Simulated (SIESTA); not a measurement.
The system is TaRu.

```
Ta Ru
1.0
     3.18700    0.00000    0.00000
     0.00000    3.18700    0.00000
     0.00000    0.00000    3.18700
Ta Ru
1 1
Direct
  0.50000 0.50000 0.50000
  0.00000 0.00000 0.00000
```

Program: SIESTA 5.4.2. Alike in all runs: task band structure; level PBEsol; no spin polarisation; cell as given; k mesh 8 × 8 × 8; smearing fermi-dirac 0.05 eV; grid cutoff 800 Ry; energy shift 0.003 Ry.

Order these runs on this cell by their pressure, lowest first.
A. potentials or basis PseudoDojo 0.4 standard (PBEsol files), TZP (energy shift 0.003 Ry; two zetas on semicore shells)
B. potentials or basis PseudoDojo 0.4 standard (PBEsol files), SZP (energy shift 0.003 Ry)
C. potentials or basis PseudoDojo 0.4 standard (PBEsol files), SZ (energy shift 0.003 Ry)
D. potentials or basis PseudoDojo 0.4 standard (PBEsol files), DZ (energy shift 0.003 Ry; two zetas on semicore shells)

C (-15.4 GPa), D (-11.4 GPa), A (-9.5 GPa), B (-5.2 GPa).

Caveats: short orbitals over semicore shells can move pressures by several GPa; the basis of atomic orbitals isn't converged, which shifts pressures, moduli and gaps; the basis has no polarisation orbitals (some runs).

Run times: 4 timed runs behind this (PBEsol band structure; inputs of 2 atoms) took 27 s to 2.5 min of wall time each, on one thread of Arm Neoverse V1. Launch command of the longest: `siesta TaRu.fdf > TaRu.out 2>&1`. The hosts were shared, so the times are rough.
